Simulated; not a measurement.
# Defect calculation, host BeTe

The calculation used an electronic-structure code, DFT PBEsol, scalar-relativistic, plane waves, PAW. Settings: 420 eV cutoff, 2×2×2 k-mesh, shifted by half a step, Gaussian smearing of 0.01 eV, collinear spin.

Host crystal, relaxed:

```
CELL_PARAMETERS angstrom
0.00000 2.80296 2.80296
2.80296 0.00000 2.80296
2.80296 2.80296 0.00000
ATOMIC_POSITIONS crystal
Be 0.00000 0.00000 0.00000
Te 0.75000 0.75000 0.75000
```

Supercell of 32 atoms, rows in host cell vectors: -1 3 -1; -1 -1 -1; -1 -1 3. Atoms relax at the host's cell, keeping the symmetry that the supercell leaves at the site. The cell is small, so energies carry finite-size errors of tenths of an eV. The host's Kohn–Sham gap is 1.84 eV. Atoms are taken from and returned to the elements' standard states. Charged cells are corrected for image charges with the computed static dielectric tensor (mean 8.6) and aligned with the host's potential at far atoms (alignment terms reach 0.29 eV; the program doubts the alignment in some charges, where it is up to 0.29 eV). No band-filling term is added, and the Fermi level counts from the host's valence band top.

Spin-orbit coupling is left out, which matters for the bands and energies of heavy elements.

The defect is a foreign atom on a Be site at (0.000, 0.000, 0.000) of the host cell.

| charge | E_f at the valence band top (eV) | over the neutral state (eV) | moment (μB) | largest move (Å) | atoms near the site |
| --- | --- | --- | --- | --- | --- |
| +1 | 2.11 | 0.43 | 2.00 | 0.06 | 4 Te at 2.48 Å |
| 0 | 1.68 | 0.00 | 3.00 | 0.07 | 4 Te at 2.50 Å |
| -1 | 2.84 | 1.16 | 2.00 | 0.06 | 4 Te at 2.48 Å |

Among the charges computed the stable one is 0 at the valence band top, changing to -1 at 1.16 eV. In charge +1 the extra carrier would gain by moving to a band edge of the host, so it isn't bound in the gap. In charge +1, -1 the cell has partly filled bands: a level of the defect may be part filled, the carrier may sit in the host's bands, or levels may cross between the k points, so transitions that involve it are doubtful.

(1) Which element is it? Judge by the nearest distance in charge 0 and covalent radii.
A. Ru
B. Mg
C. Ag
D. C
E. Co

Results:

(1) E. The nearest neighbour is Te at 2.50 Å, and the summed covalent radii with Te are 2.83 Å for Ag, 2.14 Å for C, 2.64 Å for Co, 2.79 Å for Mg, 2.84 Å for Ru, so Co fits best. Bonds can miss such sums by a tenth of an ångström or more.

Timing: 7 of the runs behind this (inputs of 2 to 32 atoms) needed 3.1 s to 2.5 min of wall time each (median 40 s), on 1 to 4 threads of Arm Neoverse V1 (where recorded). Of these: PBEsol single point, 16 s on 4 threads; PBEsol relaxation (3 runs), 2.2 to 2.5 min each on 4 threads. Launch command of the longest: `dft run input.yaml --threads 4 --pin off --max-ram 6144MiB --backend cpu --events-out ev --progress --plain --runs-dir out`. This isn't a like-for-like benchmark. Some machines were shared, and the program was a development build.
